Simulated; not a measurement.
## Fe: strain and displacement

```
CELL_PARAMETERS angstrom
2.43416 0.00000 0.00000
-1.21708 2.10804 0.00000
0.00000 0.00000 3.84193
ATOMIC_POSITIONS crystal
Fe 0.33333 0.66667 0.25000
Fe 0.66667 0.33333 0.75000
```

Atoms are numbered in the order listed.

The cell is the one relaxed in the Materials Project (mp-136), not relaxed further here; entries there can be hypothetical.

Spin polarisation is left out, and whether a magnetic state lies lower isn't shown here.

Level of theory: DFT, PBE, all-electron LAPW, scalar-relativistic.

The runs use a Γ-centred 17×17×10 k mesh, Fermi–Dirac smearing of 0.08 eV, basis error target 0.25 meV/atom, no spin polarisation.

The unchanged cell is at 10.81 GPa.

In a metal, stresses and small energies carry noise from the k mesh.

x, y and z are the Cartesian axes of the cell as listed; fractional coordinates follow a strain, and an engineering shear is twice the off-diagonal strain component.

With equal xy, yz and zx engineering shear strains of -2 %: energy change +7 meV/atom; stress change (xx, yy, zz, yz, xz, xy) 0.24, 0.37, 0.41, 3.74, 3.74, 4.25 GPa, compression positive; change of the force on Fe1 (0.072, 0.001, 0.010) eV/Å.

With equal xy, yz and zx engineering shear strains of +1 %: energy change +2 meV/atom; stress change (xx, yy, zz, yz, xz, xy) 0.06, 0.09, 0.10, -1.85, -1.85, -2.10 GPa, compression positive; change of the force on Fe2 (0.025, 0.000, -0.002) eV/Å.

Question: With this change (equal xy, yz and zx engineering shear strains of +3 %), what becomes of the energy and stress and forces?

Answer: Energy change +16 meV/atom; stress change (xx, yy, zz, yz, xz, xy) 0.53, 0.80, 0.91, -5.44, -5.44, -6.22 GPa, compression positive; change of the force on Fe2 (0.056, -0.001, -0.021) eV/Å.

Question: With this change (equal xy, yz and zx engineering shear strains of -3 %), what becomes of the energy and stress and forces?

Answer: Energy change +17 meV/atom; stress change (xx, yy, zz, yz, xz, xy) 0.54, 0.84, 0.94, 5.60, 5.60, 6.39 GPa, compression positive; change of the force on Fe1 (0.118, 0.003, 0.023) eV/Å.

Question: With this change (equal xy, yz and zx engineering shear strains of -1 %), what becomes of the energy and stress and forces?

Answer: Energy change +2 meV/atom; stress change (xx, yy, zz, yz, xz, xy) 0.06, 0.09, 0.10, 1.87, 1.87, 2.12 GPa, compression positive; change of the force on Fe1 (0.032, 0.000, 0.003) eV/Å.

Question: With this change (equal xy, yz and zx engineering shear strains of +2 %), what becomes of the energy and stress and forces?

Answer: Energy change +7 meV/atom; stress change (xx, yy, zz, yz, xz, xy) 0.24, 0.36, 0.40, -3.67, -3.67, -4.18 GPa, compression positive; change of the force on Fe2 (0.044, -0.001, -0.009) eV/Å.

Run times: 7 timed runs behind this (inputs of 2 atoms) took 90 s to 7 min of wall time each (median 2.4 min), on one thread of Intel Xeon 6975P-C (Granite Rapids) or Intel Xeon Platinum 8375C (Ice Lake), where recorded. Launch command of the longest: `dft run input.yaml --threads 1 --pin off --max-ram 3072MiB --backend cpu --events-out ev --progress --plain --runs-dir out`. Some hosts were shared with other jobs. The program was a development build.
